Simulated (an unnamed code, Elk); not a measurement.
# Core levels of PbS

```xyz
4
Lattice="2.9405 -2.9000 0.0000 2.9405 2.9000 0.0000 -1.0800 0.0000 11.7093" Properties=species:S:1:pos:R:3 pbc="T T T"
Pb    3.8740    0.0000    7.4516
Pb    0.9270    0.0000    4.2577
S     0.9319    0.0000    7.0092
S     3.8690    0.0000    4.7001
```

Atoms are numbered in the order listed.

The conventional cell has a = 5.881 Å, b = 5.800 Å, c = 11.759 Å, α = 90.00°, β = 95.27°, γ = 90.00°. Pb (atom 1) has 5 S at 2.75 to 2.98 Å as nearest neighbours. Around S (atom 3) lie 5 Pb at 2.75 to 2.98 Å.

The cell is COD entry 2106944, as deposited and not checked against the literature; nothing was relaxed.

Method: Elk 11.2.3 with local patches, DFT, PBE, all-electron APW+lo, Dirac cores, scalar-relativistic bands.

The runs use a Γ-centred 6×6×2 k mesh, Fermi–Dirac smearing of 0.0272 eV, R·Kmax = 8 on the mean sphere radius, lmax = 10, no spin polarisation; local orbitals for empty d or f shells were added to the species files; the unnamed code's LAPW agrees with Elk's plain run of this crystal within 0.15 eV in the gap (where the two part, Elk's levels and gaps are left out).

Levels are Kohn–Sham eigenvalues in eV below the valence-band top. Cores are solved by the Dirac equation on point nuclei, without Breit or QED terms; the bands are scalar-relativistic. These are initial-state values: measured binding energies are usually larger (except deep s levels of the heaviest atoms), while splittings and shifts carry over better.

Pb1 (sphere radius 2.68 bohr, 79.95 e inside): 1s 87977.0, 2s 15717.6, 2p1/2 15091.6, 2p3/2 12901.6, 3s 3768.8, 3p1/2 3486.8, 3p3/2 2998.1, 3d3/2 2535.7, 3d5/2 2431.7, 4s 849.37, 4p1/2 727.40, 4p3/2 607.79, 4d3/2 409.40, 4d5/2 387.08, 4f5/2 130.30, 4f7/2 125.27, 5s 138.76, 5p1/2 97.19, 5p3/2 74.85

(1) List the core levels of S3.

(2) What are the spin–orbit splittings of the core shells of S3?

Shifts from these values (positive: deeper below the valence-band top) under changes of the run:

```csv
change,Pb1 1s (eV),Pb1 5p3/2 (eV),S3 1s (eV),S3 2p3/2 (eV)
volume scaled by 0.94,-0.04,-0.02,+0.09,+0.11
volume scaled by 0.98,-0.01,-0.01,+0.03,+0.04
volume scaled by 1.01,+0.01,+0.01,-0.01,-0.02
volume scaled by 1.04,+0.03,+0.02,-0.05,-0.06
volume scaled by 0.96,-0.03,-0.01,+0.06,+0.07
volume scaled by 0.99,-0.01,0.00,+0.01,+0.02
volume scaled by 1.02,+0.02,+0.01,-0.02,-0.03
volume scaled by 1.06,+0.05,+0.04,-0.07,-0.09
```

Results:

(1) 1s 2398.4, 2s 204.49, 2p1/2 150.11, 2p3/2 148.85.

(2) 2p 1.3 eV.

Wall-clock times with 4 atoms in the input: unnamed code, 5.1 min, on one thread of Arm Neoverse processors. The hosts were shared with other jobs. The unnamed code was a development build.
